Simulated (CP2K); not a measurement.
CaMn2Bi2 under changes of volume

One of the cells (28.652 Å³/atom); the others are scaled copies at fixed shape and fractional positions:

```
Bi Mn Ca
1.0
     4.62638    0.00000    0.00000
    -2.31319    4.00656    0.00000
     0.00000    0.00000    7.72879
Bi Mn Ca
2 2 1
Cartesian
  0.0000 2.6710 5.8058
  2.3132 1.3355 1.9230
  0.0000 2.6710 2.9313
  2.3132 1.3355 4.7975
  0.0000 0.0000 0.0000
```

The cell is a database's computed one.

| Item | Value |
| --- | --- |
| Program | CP2K 2026.2 |
| Functional | PBE |
| Potentials or basis | POTENTIAL_UZH Bi GTH-PBE-q5, Ca GTH-PBE-q10; GTH_POTENTIALS Mn GTH-PBE-q15; TZVP-MOLOPT-PBE-GTH, TZVP-MOLOPT-SR-GTH basis |
| Density cutoff | 6803 eV |
| k mesh | 7 × 7 × 4 |
| Occupations | fermi-dirac, width 0.05 eV |
| Spin | collinear spin, ferromagnetic start |
| Starting moments | [0.0, 0.0, 4.0, 4.0, 0.0] μB |

```tsv
volume (Å³/atom)	energy over the lowest point (meV/atom)	pressure (GPa)	moment (μB per cell)	largest force (eV/Å)
26.933	?	?	?	?
27.506	16.93	2.9	9.14	0.237
28.079	8.31	2.0	9.24	0.188
28.652	2.75	1.1	9.34	0.140
29.225	0.05	0.3	9.42	0.094
29.798	0.00	-0.4	9.49	0.049
30.371	2.35	-1.0	9.56	0.027
```

What does the run at 26.933 Å³/atom give?

Energy over the lowest point 29.01 meV/atom; pressure 3.9 GPa; moment 9.04 μB per cell; largest force 0.292 eV/Å.

Worked out: A Birch-Murnaghan fit of order 3 (a polynomial in V^(-2/3)) to the other rows has its minimum at 29.52 Å³/atom with B0 = V·E''(V) = 36 GPa and B' = 3.1 at fixed shape and positions, which overstates the stiffness. It gives 28.90 meV/atom at 26.933 Å³/atom, against the run's 29.01, and -dE/dV = 3.8 GPa, against 3.9. A parabola through the other rows of the moment, of slope 0.205 μB per Å³/atom there, extrapolates to 9.03 μB, against the run's 9.04.

Energies are extrapolated to zero smearing.

Caveats: the basis of atomic orbitals isn't converged, which shifts pressures, moduli and gaps.

Cost: 7 timed runs behind this (PBE single point; inputs of 5 atoms) needed 87 s to 2.2 min of wall time each (median 98 s), on 3 MPI ranks of Arm Neoverse V2. Launch command: `OMP_NUM_THREADS=1 mpirun -n 3 cp2k.psmp -i camn2bi2_eos.inp -o camn2bi2_eos.out`. The hosts were shared with other jobs.
